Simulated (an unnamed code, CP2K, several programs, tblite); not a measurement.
Energy against volume for NaNbSe2 (P6_3/mmc) from a database of computed structures, at fixed shape and fractional coordinates, computed by several methods (PBE and r2SCAN, where shown, with plane waves in the unnamed code); the cell shown is that of r2SCAN. With free coordinates or axes held, a curve is too stiff, and on another method's shape its minimum isn't the method's own volume. Space group P6_3/mmc (No. 194), hexagonal; a = 3.566 Å, c = 14.840 Å in the conventional setting, 20.43 Å³ an atom. Na is surrounded by 6 Se at 2.92 Å; Nb is surrounded by 6 Se at 2.63 Å; Se is surrounded by 3 Nb at 2.63 Å and 3 Na at 2.92 Å. Calculated for a static, non-magnetic cell. Energies count from each curve's lowest point; fits are third-order Birch-Murnaghan.

Space group P6_3/mmc (No. 194). a = 3.566 Å, b = 3.566 Å, c = 14.840 Å, α = 90.00°, β = 90.00°, γ = 120.00°
```json
{"atom": "Na", "site": "2a", "symmetry": "-3m.", "x": "0.0000", "y": "0.0000", "z": "0.0000"}
{"atom": "Nb", "site": "2b", "symmetry": "-6m2", "x": "0.0000", "y": "0.0000", "z": "0.2500"}
{"atom": "Se", "site": "4f", "symmetry": "3m.", "x": "0.3333", "y": "0.6667", "z": "0.1395"}
```

PBE/DZVP (CP2K), on the shape of the cell shown:
```tsv
V (Å³/atom)	E (meV/atom)
17.975	136.72
19.201	38.69
20.426	0.00
21.652	6.21
22.878	41.48
```
The points scatter about a smooth fit, so no fit is quoted.

GFN1-xTB (tblite), on the shape of the cell shown, as a cluster of 72 atoms at the zone centre:

| V (Å³/atom) | E (meV/atom) |
| --- | --- |
| 17.975 | 0.00 |
| 19.201 | 5.93 |
| 20.426 | 36.82 |
| 21.652 | 85.04 |
| 22.878 | 145.59 |

This method gives a far smaller gap than DFT, or none.
The lowest point is an end point, so the minimum isn't bracketed.

PBE/SZV (CP2K), on the shape of the cell shown:
```tsv
V (Å³/atom)	E (meV/atom)
17.975	241.89
19.201	99.28
20.426	24.24
21.652	0.00
22.878	9.32
```
The points scatter about a smooth fit, so no fit is quoted.

PBE, on the shape of its own relaxed cell:
```
V (Å³/atom)  E (meV/atom)
     19.509         22.45
     20.132          5.31
     20.754          0.00
     21.377          4.73
     22.000         17.97
```
V₀ = 20.76 Å³ an atom and B₀ = 86 GPa.

Question: r2SCAN, on the shape of its own relaxed cell, gives
```csv
V (Å³/atom),E (meV/atom)
19.201,23.66
19.814,5.59
20.426,0.00
21.039,5.01
21.652,19.03
```
What equilibrium volume and bulk modulus follow?

Answer: V₀ = 20.43 Å³ an atom and B₀ = 92 GPa.

The runs are scalar-relativistic, without spin-orbit coupling.

Wall-clock times, where recorded: PBE single point in the unnamed code (5 runs, 8 atoms), 8.3 to 12 s each on 2 threads; r2SCAN single point in the unnamed code (5 runs, 8 atoms), 16 to 30 s each on 2 threads. They ran on AMD EPYC 7R43 (Zen 3). The times give a sense of scale, and aren't a controlled comparison. The hosts were shared, so the times are rough. The unnamed code was a development build.
